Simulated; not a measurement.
Relaxed bulk ReB2:

```
Re B
1.0
     2.88957    0.00000    0.00000
    -1.44478    2.50244    0.00000
     0.00000    0.00000    7.45626
Re B
2 4
Direct
  0.33333 0.66667 0.25000
  0.66667 0.33333 0.75000
  0.33333 0.66667 0.54810
  0.66667 0.33333 0.04810
  0.33333 0.66667 0.95190
  0.66667 0.33333 0.45190
```

Miller indices refer to the conventional cell of P6_3/mmc (No. 194), a = 2.890 Å, b = 2.890 Å, c = 7.456 Å, α = 90.00°, β = 90.00°, γ = 120.00°.

Consider the (001) slab of 10 planes, 11.2 Å thick with 15 Å of vacuum as cut; outer planes Re (top) and Re (bottom), all atoms relaxed.

Computed with DFT PBEsol, scalar-relativistic, plane waves, PAW. Cutoff 420 eV; k points 12×12×1 on the computed 10-atom cell (Γ-centred); Gaussian smearing, width 0.10 eV; no spin polarisation. The cell repeats along c with a dipole correction in the vacuum.

The slab isn't stoichiometric (Re2B3), so its surface energy depends on the chemical potentials; it is given with the excess atoms taken from the element's standard state, a limit at which the compound may itself be unstable, so the figure can be too low.

**Question.** Give the surface energy with the excess atoms taken from the elements.

**Answer.** 3.68 J/m².

**Question.** Predict the work function.

**Answer.** 4.50 eV.

**Question.** The top two planes lie 1.505 Å apart in the bulk. How does relaxation change this?

**Answer.** The spacing becomes 1.399 Å (-7.1 %).

Spin-orbit coupling is left out, which matters for the bands of heavy elements.

Run times: 6 of the runs behind this (inputs of 2 to 12 atoms) needed 0.59 s to 1.8 min of wall time each (median 9.6 s), on 1 to 8 threads of Intel Xeon 6975P-C (Granite Rapids), where recorded. For example: PBEsol cell relaxation (6 atoms), 9.9 s on 2 threads; PBEsol relaxation (10 atoms), 1.8 min on one thread. This isn't a like-for-like benchmark. Some hosts were shared, so the times are rough. The program was a development build.
